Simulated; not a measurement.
# Point defect: B on a P site in BP

These are results of DFT PBE, scalar-relativistic, plane waves, PAW, not measurements. (420 eV cutoff, 2×2×2 k-mesh, shifted by half a step, Gaussian smearing of 0.01 eV, collinear spin in charge -1 alone)

Host crystal, relaxed:

```yaml
crystal:
  lattice:
    - [3.19974, 0.00000, 0.00000]
    - [-1.59987, 2.77106, 0.00000]
    - [0.00000, 0.00000, 5.30562]
  atoms:
    - { symbol: B, position: [0.66667, 0.33333, 0.50038] }
    - { symbol: B, position: [0.33333, 0.66667, 0.00038] }
    - { symbol: P, position: [0.66667, 0.33333, 0.87462] }
    - { symbol: P, position: [0.33333, 0.66667, 0.37462] }
```

Supercell of 48 atoms, rows in host cell vectors: 0 -2 -1; -2 0 -1; 2 2 -1. Atoms relax at the host's cell, keeping the symmetry that the supercell leaves at the site. The cell is small, so energies carry finite-size errors of tenths of an eV. The host's Kohn–Sham gap is 1.08 eV. Atoms are taken from and returned to the elements' standard states. Charged cells are corrected for image charges with the computed static dielectric tensor (mean 9.2) and aligned with the host's potential at far atoms (alignment terms reach 0.32 eV; the program doubts the alignment in some charges, where it is up to 0.32 eV). No band-filling term is added, and the Fermi level counts from the host's valence band top.

Starting moments were lost in some runs.

Defect: B on a P site at (0.667, 0.333, 0.875) of the host cell.

(1) What is the formation energy of the neutral defect?

(2) Does the neutral defect carry a moment, and how do its surroundings relax?

(3) Charges 0, -1, -2 were computed. Which is stable where in the gap?

Results:

(1) 3.13 eV.

(2) The neutral run had no spin polarisation, so a moment wasn't tested. The nearest neighbours before are 3 B at 1.96 Å, 1 B at 1.99 Å; after relaxation the atoms near the site are 1 B at 1.78 Å, 3 B at 1.85 Å; the largest move is 0.15 Å.

(3) Among the charges computed the stable one is -1 at the valence band top, changing to -2 at 0.49 eV. In charge 0, -1 the cell has partly filled bands: a level of the defect may be part filled, the carrier may sit in the host's bands, or levels may cross between the k points, so transitions that involve it are doubtful. Levels between neighbouring charges: (0/-1) -0.04 eV, (-1/-2) 0.49 eV.

Time and hardware: 6 of the runs behind this (inputs of 4 to 48 atoms) needed 0.82 to 94 s of wall time each (median 20 s), on 1 to 8 threads of Arm Neoverse V1 (where recorded). Among them: PBE single point, 6.1 s on 4 threads; PBE relaxation (3 runs), 34 to 94 s each on 4 threads. Launch command of the longest: `dft run input.yaml --threads 4 --pin off --max-ram 6144MiB --backend cpu --events-out ev --progress --plain --runs-dir out`. Each time covers all that its run computed. Some machines were shared, so the times are rough. The program was a development build.
